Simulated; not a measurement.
TaSe2, 3 atoms in the cell. The typed cell holds 3 atoms: a = 3.510 Å, b = 3.510 Å, c = 6.600 Å, α = 90.00°, β = 90.00°, γ = 120.00°. The cell is a database's computed one. The cell isn't the ideal one: atoms moved at random.

* Program: an electronic-structure code
* Task: atomic charges
* Functional: revPBE
* Dispersion: D4
* Potentials or basis: all-electron LAPW, scalar-relativistic
* Cutoff: 456 eV (chosen from the basis error)
* Basis error allowed: 0.001 eV/atom
* k mesh: 9 × 9 × 4
* Occupations: gaussian, width 0.01 eV
* Spin: collinear spin, ferromagnetic start
* Starting moments: [0.5, 0.0, 0.0] μB
* Sphere radius (all atoms): 1.157 Å

Potentials or basis: all-electron LAPW, scalar-relativistic.

Command:

```sh
$ dft run input.yaml --threads 2 --pin off --max-ram 6144MiB --backend cpu --events-out ev --progress --plain --runs-dir out
```

Hardware: 2 threads of Arm Neoverse V1, on a shared host.

**Question.** How long does it take, and how much memory?

**Answer.** It took 20 min on 2 threads of Arm Neoverse V1, with other jobs on the host, peak memory 2.3 GiB. Counts: scf iterations 21, plane waves 1511, k points 163, bands 57.
